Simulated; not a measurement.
Here is a calculation.

The input input.yaml:

```yaml
crystal:
  lattice:
    - [3.722911, 0.0, 0.0]
    - [0.0, 3.722911, 0.0]
    - [0.0, 0.0, 3.722911]
  atoms:
    - { symbol: Co, position: [0.5, 0.5, 0.0] }
    - { symbol: Co, position: [0.5, 0.0, 0.5] }
    - { symbol: Co, position: [0.0, 0.5, 0.5] }
    - { symbol: Al, position: [0.0, 0.0, 0.0] }
    - { symbol: C, position: [0.5, 0.5, 0.5] }
hamiltonian:
  xc: pbe
  pseudopotentials: { kind: paw }
kpoints:
  mp_grid: { grid: [7, 7, 7] }
scf:
  occupations: { method: fermi_dirac, width: 0.05 }
output:
  forces: true
  stress: true
  eigenvalues: true
  write_density: true
  write_potential: true
  elf: true
  volumetric_format: npy
```

Potentials or basis: built-in PAW.

Command:

```console
$ dft run input.yaml --threads 2 --pin off --max-ram 5632MiB --backend cpu --events-out ev --progress --plain --runs-dir out
```

Predict the band gap on the k mesh.

none (metal or under the smearing width).

Estimate the pressure.

-0.8 GPa.

Spin polarisation is off, so any magnetic state and its effect on volume and gap are missing.

Time and hardware: the PBE single point behind this (5 atoms in its input) took 1.3 s (wall time) on 2 threads of Arm Neoverse V2, with a peak memory of 0.34 GiB. The host was shared, and the program was a development build.
